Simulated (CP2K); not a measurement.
SnSeS:

```
Sn Se S
1.0
     3.76020    0.00000    0.00000
    -1.88010    3.25643    0.00000
     0.00000    0.00000    6.36403
Sn Se S
1 1 1
Direct
  0.33333 0.66667 0.00765
  0.00000 0.00000 0.75771
  0.66667 0.33333 0.23464
```

The cell comes from a database or a generator and needn't be the stable form of this composition.

Base run:

| Item | Value |
| --- | --- |
| Program | CP2K 2026.2 |
| Functional | SCAN |
| Potentials or basis | POTENTIAL_UZH Sn GTH-SCAN-q4, Se GTH-SCAN-q6, S GTH-SCAN-q6; TZVP-MOLOPT-SCAN-GTH basis |
| Density cutoff | 9184 eV |
| k mesh | 8 × 8 × 4 |
| Occupations | fermi-dirac, width 0.0259 eV |
| Spin | no spin polarisation |

Its results: band gap on the k mesh 1.41 eV, indirect (least direct gap 1.88 eV); pressure -4.3 GPa; largest force 0.643 eV/Å.

Problem. The run is repeated on the same cell with these changes: functional from SCAN to TASK. What comes out?

Solution. Band gap on the k mesh 1.67 eV, indirect (least direct gap 2.21 eV); pressure -1.1 GPa; largest force 0.889 eV/Å.

Caveats: spin-orbit coupling is left out, which moves the levels of the heavy elements; the basis of atomic orbitals isn't converged, which shifts pressures, moduli and gaps; the potentials were made for another functional, which shifts forces and pressure (some runs).

Wall times with 3 atoms in the input: TASK band structure, 39 s; SCAN band structure, 1.7 min. They ran on one thread of AMD EPYC 9R45 (Zen 5). Launch command: `OMP_NUM_THREADS=1 cp2k.psmp -i snses_bands.inp -o snses_bands.out`. Each time covers all that its run computed. The hosts were shared with other jobs, which can slow a run.
